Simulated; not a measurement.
Debugging a band structure of CaTiO3, space group R-3 (Python API).

Contents of `catio3.extxyz`:
```text
10
Lattice="2.67050804 1.54181854 5.05789406 -2.67050804 1.54181854 5.05789406 0.0 -3.08363708 5.05789406" Properties=species:S:1:pos:R:3 pbc="T T T"
Ca    0.00000000    0.00000000    5.51291738
Ca    0.00000000   -0.00000000    9.66076479
Ti    0.00000000    0.00000000    2.26401960
Ti   -0.00000000   -0.00000000   12.90966258
O    -1.08991445   -1.79807495    6.44979110
O    -1.01222136    1.84293107    6.44979110
O    -2.10213580    0.04485613    8.72389108
O     2.10213580   -0.04485613    6.44979110
O     1.01222136   -1.84293107    8.72389108
O     1.08991445    1.79807495    8.72389108
```

The script, `bands.py`:
```python
'''Bands of CaTiO3 along a path through the zone.'''

import warnings

import dft
import numpy as np


def main() -> None:
    xtal = dft.Crystal.from_extxyz('catio3.extxyz')

    # high-symmetry points in fractions of the reciprocal vectors
    path = [
        ('H_0', (-0.22862, 0.22862, -0.5)),
        ('L', (0.0, 0.0, -0.5)),
        ('G', (0.0, 0.0, 0.0)),
        ('S_0', (0.0, 0.36431, -0.36431)),
    ]
    setup = (
        xtal.calculation()
        .scf(tolerance=1e-10)
        .functional('lda')
        .basis(550)
        .kpoints(mesh=(4, 4, 4), center='gamma')
        .band_structure([point for _, point in path], intervals=6)
        .scf(extra_bands=10)
    )
    with warnings.catch_warnings(record=True) as caught:
        warnings.simplefilter('always')
        result = setup.run()
    print('warnings raised:', sorted(w.category.__name__ for w in caught) or 'none')
    report = result.report

    print(f'free energy      {report["free_energy_ev"]:.5f} eV')
    print(f'per atom         {report["free_energy_ev"] / len(result.lattice.sites):.5f} eV')
    print(f'SCF iterations   {report["n_iterations"]}  (converged: {report["converged"]})')

    bands = result.band_structure()
    fermi = bands.fermi_energy_ev
    print(f'zero of the bands: {fermi:.3f} eV, the Fermi level found on the SCF mesh')
    for spin, channel in enumerate(bands.channels):
        print('channel', spin, '- computed levels within 8 eV of the Fermi level')
        for i, (label, _) in enumerate(path):
            levels = channel.eigenvalues_ev[i * 6] - fermi
            print(f'  {label:3s}', ' '.join(f'{e:7.3f}' for e in levels if abs(e) < 8))


if __name__ == '__main__':
    main()
```

`python bands.py` gives:
```text
Traceback (most recent call last):
  File "bands.py", line 49, in <module>
    main()
    ~~~~^^
  File "bands.py", line 30, in main
    result = setup.run()
  ...
dft.RefusalError: YAML parse error: `scf.occupations.method` is required: fixed only where the cell keeps a band gap throughout the run, explicit beside scf.occupations.values (under evaluate: without them), else a smearing such as fermi_dirac (scf.occupations.width is optional; its entry in the input reference gives the default)
```
(Library frames cut from the traceback.)

Why does it end like this?

The fault: the occupations aren't stated. The correction:

```diff
--- before
+++ after
@@ -21,2 +21,3 @@
         .scf(tolerance=1e-10)
+        .occupations('Fixed')
         .functional('lda')
```

After the fix:

```console
$ python bands.py
warnings raised: none
free energy      -11794.52220 eV
per atom         -1179.45222 eV
SCF iterations   10  (converged: True)
zero of the bands: 6.850 eV, the Fermi level found on the SCF mesh
channel 0 - computed levels within 8 eV of the Fermi level
  H_0  -3.458  -3.204  -3.138  -2.824  -2.688  -2.615  -2.537  -2.114  -1.630  -1.415  -1.278  -1.129  -1.110  -0.656  -0.485  -0.419  -0.317  -0.110   3.692   3.778   3.795   4.270   4.330   4.426   5.682   5.815   6.181   6.204
  L    -3.402  -3.149  -2.985  -2.958  -2.819  -2.784  -2.448  -1.889  -1.544  -1.457  -1.316  -1.284  -1.008  -0.696  -0.579  -0.487  -0.169  -0.017   3.647   3.780   3.820   4.066   4.391   4.406   5.635   5.773   6.366   6.516
  G    -3.622  -3.030  -2.866  -2.866  -2.598  -2.598  -2.464  -2.464  -2.073  -1.572  -1.572  -0.823  -0.558  -0.558  -0.419  -0.195  -0.195  -0.160   3.836   4.025   4.133   4.133   4.140   4.140   5.668   6.083   6.083   6.093
  S_0  -3.475  -3.215  -3.097  -2.834  -2.731  -2.646  -2.501  -1.924  -1.869  -1.465  -1.269  -1.107  -0.789  -0.742  -0.656  -0.397  -0.252  -0.131   3.682   3.716   3.797   4.277   4.301   4.465   5.668   5.817   6.187   6.250
```

Total energies depend on the potentials; only differences at equal settings carry meaning. Spin is left out of this run. The computed bands are complete only to about 6.0 eV above the Fermi level. The Fermi level of a run with fixed occupations marks the highest occupied state on its mesh, not mid-gap. The structure comes from a database of computed cells and needn't be a stable or known phase. Gaps and levels are Kohn-Sham values on a finite set of k-points. Run time: 13 s on 1 thread of Arm Neoverse V1, on a shared host, peak memory 0.49 GiB.
